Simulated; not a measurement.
Debugging an equation of state with a fit of GaSb, space group Immm (unnamed code through its Python package).

`run_eos.py`
```python
"""Equation of state of GaSb."""

import warnings

import dft as az
import numpy as np
from pymatgen.analysis.eos import EOS

FUNCTIONAL = "lda"
SMEARING = "fixed"
SCF_TOL = 1e-09
ECUT = 500
KGRID = (8, 8, 8)

vectors0 = np.array([
    [-1.555901, 2.675003, 2.893313],
    [1.555901, -2.675003, 2.893313],
    [1.555901, 2.675003, -2.893313],
])
sites = [
    ("Ga", (0.0, 0.0, 0.0)),
    ("Sb", (0.5, 0.5, 0.0)),
]


def crystal_on(cell):
    crystal = az.Crystal(lattice=az.Lattice.of(cell))
    for symbol, position in sites:
        crystal = crystal.atom(symbol, position)
    return crystal


def main() -> None:
    warnings.simplefilter("ignore", az.DeckWarning)

    # scale the volume, keep shape and fractions
    volumes, energies, pressures = [], [], []
    for scale in np.linspace(0.9, 1.1, 9):
        cell = vectors0 * scale ** (1 / 3)
        job = (
            crystal_on(cell).calculation()
            .functional(FUNCTIONAL)
            .occupations(SMEARING)
            .scf(tolerance=SCF_TOL)
            .basis(ECUT)
            .kpoints(*KGRID)
            .stress()
        )
        report = job.run(threads=1, pin="off").report
        volumes.append(abs(np.linalg.det(cell)) / len(sites))
        energies.append(report["free_energy_ev"] / len(sites))
        pressures.append(np.trace(report["stress_gpa"]) / 3)
        print(f"V = {volumes[-1]:8.4f} A^3/atom  F = {energies[-1]:.5f} eV/atom  P = {pressures[-1]:8.3f} GPa")

    for form in ["birch_murnaghan", "murnaghan"]:
        fit = EOS(eos_name=form).fit(volumes, energies)
        print(f"{form:18s} V0 {fit.v0:8.4f} A^3/atom  B0 {fit.b0_GPa:7.1f} GPa  B1 {fit.b1:5.2f}")


if __name__ == "__main__":
    main()
```

Output of `python run_eos.py`:
```text
RunWarning: iter 1: σ=0 fill of 14 bands saw a band overlap (occupied 13.3822 eV > unoccupied 8.5504 eV) — on an unconverged iterate often a transient of an unconverged empty band; one that stands at [...]
RunWarning: the bands overlap at the fill by count (14 filled at each k-point of a channel): the highest filled level, 13.423975 eV at k-index 66, stands 4.8734 eV over the lowest empty one, 8.550567 [...]
V =  21.6758 A^3/atom  F = -5020.97828 eV/atom  P =    5.347 GPa
V =  22.2779 A^3/atom  F = -5020.99442 eV/atom  P =    3.289 GPa
V =  22.8800 A^3/atom  F = -5021.00336 eV/atom  P =    1.513 GPa
V =  23.4821 A^3/atom  F = -5021.00647 eV/atom  P =    0.143 GPa
V =  24.0842 A^3/atom  F = -5021.00442 eV/atom  P =   -1.196 GPa
V =  24.6863 A^3/atom  F = -5020.99771 eV/atom  P =   -2.351 GPa
V =  25.2884 A^3/atom  F = -5020.98695 eV/atom  P =   -3.347 GPa
V =  25.8905 A^3/atom  F = -5020.97272 eV/atom  P =   -4.205 GPa
V =  26.4926 A^3/atom  F = -5020.95550 eV/atom  P =   -4.943 GPa
birch_murnaghan    V0  23.5242 A^3/atom  B0    53.9 GPa  B1  4.30
murnaghan          V0  23.5228 A^3/atom  B0    53.7 GPa  B1  4.37
```
(Warnings from the package without file and line, shortened, repeats left out.)

No error stopped it. What is wrong with the input all the same?

The fault: fixed occupations, though the bands overlap at this level of theory. Mended:

```diff
--- before
+++ after
@@ -9,3 +9,4 @@
 FUNCTIONAL = "lda"
-SMEARING = "fixed"
+SMEARING = "fermi_dirac"
+WIDTH_EV = 0.1
 SCF_TOL = 1e-09
@@ -42,3 +43,3 @@
             .functional(FUNCTIONAL)
-            .occupations(SMEARING)
+            .occupations(SMEARING, width=WIDTH_EV)
             .scf(tolerance=SCF_TOL)
```

After the fix:

Running `python run_eos.py` prints:
```text
V =  21.6758 A^3/atom  F = -5021.37581 eV/atom  P =    1.487 GPa
V =  22.2779 A^3/atom  F = -5021.37783 eV/atom  P =   -0.365 GPa
V =  22.8800 A^3/atom  F = -5021.37340 eV/atom  P =   -1.955 GPa
V =  23.4821 A^3/atom  F = -5021.36342 eV/atom  P =   -3.318 GPa
V =  24.0842 A^3/atom  F = -5021.34871 eV/atom  P =   -4.483 GPa
V =  24.6863 A^3/atom  F = -5021.32994 eV/atom  P =   -5.476 GPa
V =  25.2884 A^3/atom  F = -5021.30774 eV/atom  P =   -6.320 GPa
V =  25.8905 A^3/atom  F = -5021.28260 eV/atom  P =   -7.035 GPa
V =  26.4926 A^3/atom  F = -5021.25500 eV/atom  P =   -7.639 GPa
birch_murnaghan    V0  22.1522 A^3/atom  B0    65.5 GPa  B1  4.79
murnaghan          V0  22.1534 A^3/atom  B0    66.3 GPa  B1  5.29
```

Reading the output:
- Total energies depend on the potentials; only differences at equal settings carry meaning.
- Shape and fractional positions are held along the curve, so the bulk modulus is an upper value where they are free to relax, by a factor of two or more in layered or hydrogen-bonded cells.
- The program warned that this SCF threshold is loose for forces or stresses.
- Pressure is positive in compression.
- This cell is a computed structure, which may not be the phase found in nature.
- The script silences the warnings on its input, which a real study should read.
- Run time: 43 s on 1 thread of Intel(R) Xeon(R) Processor @ 2.30GHz, on a shared host, peak memory 0.67 GiB.
